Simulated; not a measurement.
# Si3NiP4: forces, levels, charges and fields

Aim: for Si3NiP4, a crystal from a database, its volume scaled a little, find gap or metal, charges, bonding, and the stress on the cell. The atoms and the cell stay fixed.

Program: an electronic-structure code. Level of theory: DFT, a composed functional ({exchange: r2scan, correlation: pbe}), with U_eff = 5.34 eV on Ni d, no spin polarisation, plane waves, PAW. These are calculated values, not measurements.

### 1 The cell

The structure is tetragonal, space group I-42m (No. 121). Conventional cell: a = 5.124 Å, b = 5.124 Å, c = 10.278 Å, α = 90.00°, β = 90.00°, γ = 90.00°. Ni (site symmetry -42m) is surrounded by 4 P at 2.14 Å. Si (site symmetry -42m) has 4 P at 2.23 Å as nearest neighbours. P (site symmetry m) has 1 Ni at 2.14 Å and 3 Si at 2.23 to 2.26 Å as nearest neighbours. Si (site symmetry -4) has 4 P at 2.26 Å as nearest neighbours.

Symmetry-reduced, conventional setting; the input below types the cell that was run:

```cif
data_structure
_symmetry_space_group_name_H-M 'I-42m'
_symmetry_Int_Tables_number 121
_cell_length_a 5.1241
_cell_length_b 5.1241
_cell_length_c 10.2784
_cell_angle_alpha 90.000
_cell_angle_beta 90.000
_cell_angle_gamma 90.000
_cell_volume 269.87
loop_
_atom_site_label
_atom_site_type_symbol
_atom_site_symmetry_multiplicity
_atom_site_Wyckoff_symbol
_atom_site_fract_x
_atom_site_fract_y
_atom_site_fract_z
_atom_site_occupancy
Ni1 Ni 2 a 0.00000 0.00000 0.00000 1
Si1 Si 2 b 0.50000 0.50000 0.00000 1
P1 P 8 i 0.24280 0.75720 0.88140 1
Si2 Si 4 d 0.00000 0.50000 0.75000 1
```

Its first density is an earlier solution for the same cell, read from a checkpoint.

### 2 The run

File input.yaml:

```yaml
crystal:
  lattice:
    - [0.0, 5.124094, 0.0]
    - [5.124094, 0.0, 0.0]
    - [2.562047, 2.562047, -5.139189]
  atoms:
    - { symbol: Ni, position: [0.0, 0.0, 0.0] }
    - { symbol: Si, position: [0.5, 0.5, 0.0] }
    - { symbol: P, position: [0.6386, 0.1242, 0.2372] }
    - { symbol: P, position: [0.8758, 0.8758, 0.7628] }
    - { symbol: P, position: [0.1242, 0.6386, 0.2372] }
    - { symbol: P, position: [0.3614, 0.3614, 0.7628] }
    - { symbol: Si, position: [0.25, 0.75, 0.5] }
    - { symbol: Si, position: [0.75, 0.25, 0.5] }
  symmetry: { tolerance: 0.0003 }
kpoints:
  mp_grid: { grid: [7, 7, 7], shift: [0, 0, 0] }
  band_path:
    path:
      - [0.0, 0.0, 0.0]
      - [0.5, 0.5, 0.5]
      - [0.5, 0.5, 0.25]
      - [0.0, 0.5, 0.0]
      - [0.0, 0.0, 0.0]
      - [0.0, 0.0, -0.5]
      - [0.0, 0.37573323, -0.31213338]
    npoints: 8
magnetization:
  spin_polarized: false
scf:
  occupations: { method: fermi_dirac, width: 0.1467 }
  lower_state_search: "off"
  max_iter: 200
hamiltonian:
  pseudopotentials: { kind: paw }
  xc: { exchange: r2scan, correlation: pbe }
  hubbard: { projectors: atomic, sites: [{ species: Ni, l: d, u_eff: 5.34 }] }
basis:
  ecutwfc: 500
  fft_grid_basis: typed
output:
  forces: true
  stress: true
  eigenvalues: true
  bader: true
  populations: true
  elf: true
  write_potential: true
  volumetric_format: npy
  dos:
    e_range: [-12, 8]
    de: 0.05
    projected: { site_lists: { Ni: [Ni], P: [P], Si: [Si] } }
checkpoint:
  read: saved_state
```

What does the calculation give? Wanted: largest force; pressure; gap; least direct gap; Bader charges.

As calculated:

```
           quantity                                   value
      largest force                         0.160 eV/Å on P
           pressure                                 0.8 GPa
gap (mesh and path)                       0.77 eV, indirect
   least direct gap                                 0.89 eV
      Bader charges  Ni -0.03, Si +2.26 to +2.38, P -1.71 e
```

There is a gap of 0.77 eV, with the least direct gap at 0.89 eV. The atoms are not at rest: the largest force, 0.16 eV/Å, acts on P. Si loses most charge (+2.30 e on average) and P gains most (-1.71 e). The pressure of 0.8 GPa says the cell is too small.

Caveats: no spin polarisation, so a magnetic state may lie lower.

The run behind this (8 atoms in its input) took 3.3 min of wall time on one thread (processor not recorded). The program was a development build.
